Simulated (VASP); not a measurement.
Crystal: CuCl.

```xyz
4
Lattice="3.9100 0.0000 0.0000 -1.9550 3.3862 0.0000 0.0000 0.0000 6.4200" Properties=species:S:1:pos:R:3 pbc="T T T"
Cu    0.0000    2.2574    0.0000
Cu    1.9550    1.1287    3.2100
Cl    0.0000    2.2574    2.4717
Cl    1.9550    1.1287    5.6817
```

* Program: VASP 6.6.1
* Task: relaxation of cell and atoms
* Functional: PBE
* Dispersion: D3(BJ)
* Potentials or basis: VASP PAW PBE potentials, release 64 (Cu, Cl)
* Cutoff: 600 eV
* k mesh: 9 × 9 × 4
* Occupations: gaussian, width 0.03 eV
* Spin: no spin polarisation

At the start: pressure -4.5 GPa; volume 21.25 Å³/atom.

Q: How do energy, volume and symmetry change on relaxing?

A: Over 24 steps the energy falls by 37.1 meV/atom and the volume is 19.05 Å³/atom (-10.3 %); space group P6_3mc (No. 186, to 0.05 Å).

Step by step:
```tsv
step	energy change (eV)	largest force (eV/Å)	pressure (GPa)	volume (Å³)
1	0.0000	0.0485	-4.47	85.00
2	-0.1303	0.1189	-1.40	77.91
3	-0.1270	0.1548	1.46	74.55
4	-0.1351	0.1376	0.12	76.15
5	-0.1352	0.1358	0.12	76.32
6	-0.1341	0.1274	-0.49	77.11
7	-0.1352	0.1341	-0.02	76.48
8	-0.1399	0.0893	-0.01	76.36
9	-0.1411	0.0332	0.06	76.23
10	-0.1411	0.0465	0.09	76.26
11	-0.1422	0.0393	-0.05	76.38
12	-0.1443	0.0201	-0.37	76.74
13	-0.1441	0.0204	-0.87	77.45
14	-0.1449	0.0049	-0.58	77.03
15	-0.1454	0.0040	-0.53	76.96
16	-0.1468	0.0002	-0.32	76.74
17	-0.1483	0.0064	-0.18	76.29
18	-0.1463	0.0260	0.52	75.39
19	-0.1484	0.0116	0.07	76.06
20	-0.1484	0.0110	0.09	76.11
21	-0.1484	0.0096	0.03	76.20
22	-0.1484	0.0092	0.07	76.18
23	-0.1484	0.0050	-0.11	76.21
24	-0.1484	0.0051	-0.02	76.21
```

Final structure:
```yaml
crystal:
  lattice:
    - [3.74670, 0.00000, 0.00000]
    - [-1.87335, 3.24474, 0.00000]
    - [0.00000, 0.00000, 6.26894]
  atoms:
    - { symbol: Cu, position: [0.33333, 0.66667, 0.01000] }
    - { symbol: Cu, position: [0.66667, 0.33333, 0.51000] }
    - { symbol: Cl, position: [0.33333, 0.66667, 0.37500] }
    - { symbol: Cl, position: [0.66667, 0.33333, 0.87500] }
```

Caveat: the volume moved by -10 % from the deposited cell, more than functionals usually miss.

Run time: the PBE+D3(BJ) cell relaxation behind this (4 atoms in its input) took 12 min of wall time on one MPI rank of Intel Xeon Platinum 8559C (Emerald Rapids). Command: `mpirun -np 1 vasp_std > vasp.out`. The host was shared with other jobs, which can slow a run.
